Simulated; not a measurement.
## La2Ti2O7: ⁴⁷Ti NMR of the central transition

Cell: a computed structure from the Materials Project (it need not be an observed phase), taken as it stands.

Space group Cmc2_1 (No. 36); a = 3.9137, b = 25.5973, c = 5.5697 Å.

| site | Wyckoff | site symmetry | x | y | z |
| --- | --- | --- | --- | --- | --- |
| La1 | 4a | m.. | 0.5000 | 0.2024 | 0.6622 |
| La3 | 4a | m.. | 0.5000 | 0.0528 | 0.2445 |
| Ti5 | 4a | m.. | 0.5000 | 0.6627 | 0.2035 |
| Ti7 | 4a | m.. | 0.5000 | 0.5603 | 0.7410 |
| O9 | 4a | m.. | 0.5000 | 0.7196 | 0.4185 |
| O11 | 4a | m.. | 0.5000 | 0.6169 | 0.5506 |
| O13 | 4a | m.. | 0.5000 | 0.1534 | 0.2432 |
| O15 | 4a | m.. | 0.5000 | 0.0493 | 0.7686 |
| O17 | 4a | m.. | 0.5000 | 0.5110 | 0.4762 |
| O19 | 4a | m.. | 0.5000 | 0.4079 | 0.5596 |
| O21 | 4a | m.. | 0.5000 | 0.2976 | 0.4364 |

One atom of each set is listed; the run and its k-mesh use a cell of 22 atoms with edges of 12.95, 12.95, 5.57 Å.

The numbers come from a DFT calculation (r2SCAN, plane waves and PAW, scalar-relativistic, 500 eV cutoff, Γ-centred 5×5×4 k-points, Fermi–Dirac smearing 0.02 eV).

⁴⁷Ti has I = 5/2 and Q = 302.0 mb (Pyykkö 2018); at 35.2 T its Larmor frequency is ν₀ = 84.6 MHz. Only the quadrupole interaction is simulated: positions count from each site's isotropic chemical shift, and shift anisotropy, dipolar and J coupling are left out.

Task: Give C_Q, η, the quadrupolar product P_Q = |C_Q|(1 + η²/3)^½, the second-order isotropic shift and the breadth of the pattern (static powder) for each Ti site.

Result: 

```json
{"site": "Ti5", "first shell": "6 O at 1.80–2.26 Å", "C_Q (MHz)": "-23.9", "η": "0.14", "P_Q (MHz)": "24.0", "δ_QIS (ppm)": "-483", "breadth (kHz)": "238"}
{"site": "Ti7", "first shell": "6 O at 1.80–2.25 Å", "C_Q (MHz)": "-17.8", "η": "0.18", "P_Q (MHz)": "17.9", "δ_QIS (ppm)": "-268", "breadth (kHz)": "136"}
```

δ_QIS = −(ν_Q²/30ν₀²)[I(I+1) − 3/4](1 + η²/3) × 10⁶ ppm with ν_Q = 3|C_Q|/[2I(2I−1)]; it falls as 1/B₀² in ppm, and the breadth as 1/B₀ in kHz.

The largest force is 0.3 eV/Å, so the atoms aren't at the calculated equilibrium and relaxing them would move these values.

The run behind this (22 atoms in its input) took 6.2 min of wall time on one thread of Arm Neoverse V2. Command: `dft run input.yaml --threads 1 --pin off --max-ram 2560MiB --backend cpu --events-out ev --progress --plain --runs-dir out`. The host was shared, so the time is rough. The program was a development build.
